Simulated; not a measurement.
The system is MnBr2.

```
Br Mn
1.0
     3.82000    0.00000    0.00000
    -1.91000    3.30822    0.00000
     0.00000    0.00000    6.19000
Br Mn
2 1
Direct
  0.66667 0.33333 0.75000
  0.33333 0.66667 0.25000
  0.00000 0.00000 0.00000
```

Base run:

| Item | Value |
| --- | --- |
| Program | unnamed code |
| Functional | PBEsol |
| Potentials or basis | built-in PAW |
| Cutoff | 420 eV (not typed: the program's choice for these potentials) |
| k mesh | 8 × 8 × 5 |
| Occupations | fermi-dirac, width 0.05 eV |
| Spin | collinear spin, ferromagnetic start |
| Starting moments | [0.0, 0.0, 4.0] μB |
| Hubbard terms | Mn d U = 2 eV |

Its results: band gap on the k mesh 2.40 eV, indirect (least direct gap 2.50 eV); pressure -0.5 GPa; net moment 5.00 μB per cell; site moments Br +0.08; Mn +4.49 μB; largest force 0.285 eV/Å.

Problem. The run is repeated on the same cell with these changes: hubbard terms from Mn d U = 2 eV to Mn d U = 1 eV. What comes out?

Solution. Band gap on the k mesh 1.90 eV, indirect (least direct gap 1.99 eV); pressure -1.0 GPa; net moment 5.00 μB per cell; site moments Br +0.09; Mn +4.45 μB; largest force 0.342 eV/Å.

Caveats: the magnetic or orbital state may not be the lowest; the cell's inner coordinates are idealised or old, which leaves forces on the atoms; this functional lacks dispersion, which binds the layers, so the pressure and a relaxed spacing across them are unreliable; the PAW data sets come from PBE, with cores solved anew for the run's functional, which leaves a small shift of forces and pressure.

Cost: two timed runs behind this (PBEsol+U band structure; inputs of 3 atoms) took 16 s of wall time each, on 2 threads of Arm Neoverse V1. Launch command: `dft run input.yaml --threads 2 --pin off --max-ram 5632MiB --backend cpu --events-out ev --progress --plain --runs-dir out`. The hosts were shared, and the program was a development build.
